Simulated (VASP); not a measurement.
# BN: convergence, layer in an electric field

BN, sheet, 2 atoms in the cell. LDA; PAW potentials N, B (LDA set). VASP 6.6.1.

Wanted: polarisability along the normal within 2 %.

In-plane mesh in multiples of three: yes; Starting cell: layer relaxed first with the same functional; Layers: 1.

POSCAR of the starting run:
```
BN
1.0
    2.4894083377      0.0000000000      0.0000000000
   -1.2447041689      2.1558908609      0.0000000000
    0.0000000000      0.0000000000     14.0000000000
N B
1 1
Direct
    0.0000000000      0.0000000000      0.5000000000
    0.3333333334      0.6666666666      0.5000000000
```

The series start from field step (eV/A): 0.05; vacuum (Å): 14; SCF threshold EDIFF (eV): 1e-7; Cutoff ENCUT (eV): 525; k spacing (1/Å): 0.25; PREC: Accurate; ALGO: Normal. Each series keeps the choices made before it, and each single choice may use up half of a tolerance. Times cover all steps of a run.

## Field step (eV/A)

| Field step (eV/A) | Polarisability along the normal (Å³ per cell) | Time (s) |
|---|---|---|
| 0.3 | 0.886 | 12 |
| 0.2 | 0.8864 | 12 |
| 0.1 | 0.8863 | 12 |
| 0.05 (reference) | 0.8864 | 13 |

## Vacuum (Å)

| Vacuum (Å) | Polarisability along the normal (Å³ per cell) | Time (s) |
|---|---|---|
| 8 | 0.8833 | 5.8 |
| 11 | 0.8857 | 8.3 |
| 14 | 0.886 | 12 |
| 24 (reference) | 0.8874 | 24 |

## SCF threshold EDIFF (eV)

| SCF threshold EDIFF (eV) | Polarisability along the normal (Å³ per cell) | Time (s) |
|---|---|---|
| 1e-5 | 0.885 | 5.1 |
| 1e-6 | 0.8835 | 5.6 |
| 1e-7 | 0.8833 | 5.8 |
| 1e-8 (reference) | 0.8833 | 5.6 |

## Cutoff ENCUT (eV)

| Cutoff ENCUT (eV) | Polarisability along the normal (Å³ per cell) | Time (s) |
|---|---|---|
| 400 | 0.8849 | 3.6 |
| 460 | 0.885 | 4.3 |
| 525 | 0.885 | 5.1 |
| 725 (reference) | 0.8849 | 8.0 |

## k spacing (1/Å)

| k spacing (1/Å) | Polarisability along the normal (Å³ per cell) | Time (s) |
|---|---|---|
| 0.7 | 0.885 | 2.7 |
| 0.45 | 0.8848 | 3.0 |
| 0.25 | 0.8849 | 3.6 |
| 0.16 (reference) | 0.8849 | 6.0 |

## PREC

| PREC | Polarisability along the normal (Å³ per cell) | Time (s) |
|---|---|---|
| Accurate | 0.885 | 2.7 |
| Normal | 0.8848 | 2.1 |

## ALGO

| ALGO | Polarisability along the normal (Å³ per cell) | Time (s) |
|---|---|---|
| Normal | 0.885 | 2.7 |
| Fast | 0.8838 | 2.9 |
| All | 0.884 | 3.2 |

## Question

The rows run from the loosest to the tightest (no order: PREC, ALGO). For each series: choose the loosest value from which every tighter one stays within half of the tolerance; where there is no order, keep the first row unless others stay within half of the tolerance and take at least 30 % less time, and then take the fastest.

## Answer

- field step (eV/A): 0.3
- vacuum (Å): 8
- SCF threshold EDIFF (eV): 1e-5
- Cutoff ENCUT (eV): 400
- k spacing (1/Å): 0.7
- PREC: Accurate
- ALGO: Normal

## All choices together

| Input | Polarisability along the normal (Å³ per cell) | Time (s) |
|---|---|---|
| no dipole correction of the potential, program defaults (naive) | 0 | 3.6 |
| chosen settings | 0.885 | 2.7 |
| reference settings throughout | 0.8864 | 101 |

The tolerance is met.

## The input

INCAR.step1:
```
SYSTEM = BN
PREC = Accurate
ENCUT = 400
EDIFF = 1E-5
ISMEAR = 0
SIGMA = 0.02
LREAL = .FALSE.
LASPH = .TRUE.
ALGO = Normal
NELM = 150
LWAVE = .FALSE.
LCHARG = .FALSE.
GGA = CA
KPAR = 4
LDIPOL = .TRUE.
IDIPOL = 3
DIPOL = 0.5 0.5 0.5
AMIN = 0.01
EFIELD = -0.3
```

INCAR.step2, as INCAR.step1 but for:
```
- EFIELD = -0.3
```

INCAR.step3 changes the same tag again: EFIELD = 0.3.

KPOINTS:
```
Automatic mesh
0
Gamma
  6 6 1
  0 0 0
```

POSCAR:
```
BN
1.0
    2.4894083377      0.0000000000      0.0000000000
   -1.2447041689      2.1558908609      0.0000000000
    0.0000000000      0.0000000000      8.0000000000
N B
1 1
Direct
    0.0000000000      0.0000000000      0.5000000000
    0.3333333334      0.6666666666      0.5000000000
```

Commands (each step's output is kept before the next begins):
```
cat potpaw_LDA.64/N/POTCAR potpaw_LDA.64/B/POTCAR > POTCAR
cp INCAR.step1 INCAR
mpirun -np 4 vasp_std > vasp.out
rm WAVECAR CHG
cp INCAR.step2 INCAR
mpirun -np 4 vasp_std > vasp.out
rm WAVECAR CHG
cp INCAR.step3 INCAR
mpirun -np 4 vasp_std > vasp.out
```

The chosen input took VASP 6.6.1 2.7 s on 4 cores (AMD EPYC 9R45 (Zen 5)), a shared host.
